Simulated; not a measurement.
Runs of the program on CaSb2. The structure is monoclinic, space group P2_1/m (No. 11). The conventional cell has a = 4.697 Å, b = 4.271 Å, c = 9.001 Å, α = 90.00°, β = 103.03°, γ = 90.00°. Around Sb (site symmetry m) lie 2 Sb at 2.96 Å and 4 Ca at 3.28 Å. Sb (site symmetry m) is surrounded by 2 Sb at 2.91 Å and 2 Ca at 3.30 to 3.35 Å. Ca (site symmetry m) is surrounded by 10 Sb at 3.28 to 3.73 Å. The cell is a database's computed one.

```tsv
task	level	spin	cell	k mesh	points for each segment of the path	gap on the mesh (eV)	pressure (GPa)	largest force (eV/Å)
band structure	RPBE	off	as given	6 × 6 × 3	14	none	1.8	0.36
band structure	revPBE	off	as given	6 × 6 × 3	14	none	1.4	(c)
band structure	BLYP	off	as given	6 × 6 × 3	14	none	3.2	(a)
relaxation of cell and atoms	RPBE	off	relaxed	6 × 6 × 3	-	-	0.0	-
band structure	PBEsol	SOC, no magnetisation	as given	5 × 5 × 3	14	none	-1.9	(b)
```

Alike in all rows: potentials or basis built-in PAW; cutoff (eV) 420; smearing fermi-dirac 0.05 eV.

Question: Estimate the missing entries.

Answer: (a) 0.30; (b) 0.11; (c) 0.35.

Caveats: the PAW data sets come from PBE, with cores solved anew for the run's functional, which leaves a small shift of forces and pressure; spin-orbit coupling is left out, which moves the levels of the heavy elements (some runs); the plane-wave basis is chosen anew once the cell has moved, so the energies of steps on either side of that aren't comparable (some runs).

A k mesh can miss the band edges, and rows without SOC leave out spin-orbit coupling on Sb.

A gap of «none» marks a metal or a gap under the smearing width.

Runs at the PBE level aren't shown here.

Wall time of the runs with 6 atoms in the input: RPBE band structure, 21 s; BLYP band structure, 24 s; revPBE band structure, 38 s; RPBE cell relaxation, 2.1 min; PBEsol band structure with spin-orbit coupling, 7.2 min. They ran on 2 threads of AMD EPYC 7R43 (Zen 3). Launch command: `dft run input.yaml --threads 2 --pin off --max-ram 5632MiB --backend cpu --events-out ev --progress --plain --runs-dir out`. Each time covers all that its run computed. The hosts were shared, and the program was a development build.
